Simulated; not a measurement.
NbIr: frozen-core PAW against all-electron methods

```xyz
2
Lattice="2.8927 0.0000 0.0000 0.0000 2.8927 0.0000 0.0000 0.0000 3.8354" Properties=species:S:1:pos:R:3 pbc="T T T"
Nb    1.4464    1.4464    1.9177
Ir    0.0000    0.0000    0.0000
```

Atoms are numbered in the order listed.

The cell is the one relaxed in the Materials Project (mp-1359), not relaxed further here; entries there can be hypothetical. The listed cell was then made from it by scaling, straining or moving an atom.

Spin–orbit coupling is left out, though it moves levels of the heavy atoms by tenths of an eV or more.

All numbers are computed: DFT, PBEsol, PAW with the program's default frozen-core files, scalar-relativistic; DFT, PBEsol, all-electron PAW with datasets made for the crystal, scalar-relativistic; DFT, PBEsol, all-electron LAPW, scalar-relativistic.

For PAW: a Γ-centred 14×14×11 k mesh, Fermi–Dirac smearing of 0.05 eV, cutoff 420 eV, no spin polarisation; the PAW files were made with PBE, and the program remakes their frozen cores for this functional. The crystal-made all-electron datasets (AE datasets) take a cutoff of 260 eV at this cell. LAPW targets a basis error of 0.25 meV/atom. The runs share mesh, smearing and spin set-up. Plane-wave (PAW) pressures include the program's estimate of the Pulay term.

Stress and pressure are positive in compression.

The change that made this cell: z strained by -1 % at fixed volume.

Spin–orbit coupling is left out, which moves gradients at and beside heavy atoms by some per cent and at worst by a factor of two.

In a metal, gradients converge slowly with the k mesh: the values move by tens of per cent from one mesh to another, at times in sign, so only the comparison on one mesh counts.

| quantity | PAW | AE datasets | LAPW |
| --- | --- | --- | --- |
| pressure (GPa) | -7.80 | -7.80 | -7.80 |
| stress xx (GPa) | -9.51 | -9.50 | -9.51 |
| stress zz (GPa) | -4.39 | -4.39 | -4.40 |
| field gradient Vzz at Ir2 (10²¹ V/m²) | 2.63 | 2.65 | – |

PAW's pressure differs from the LAPW value by about 0.01 GPa or less.

Run times: 3 timed runs behind this (inputs of 2 atoms) took 8.2 s to 2.2 min of wall time each, on one thread of Arm Neoverse V1. Launch command: `dft run input.yaml --threads 1 --pin off --max-ram 2048MiB --backend cpu --events-out ev --progress --plain --runs-dir out`. The hosts were shared, and the program was a development build.
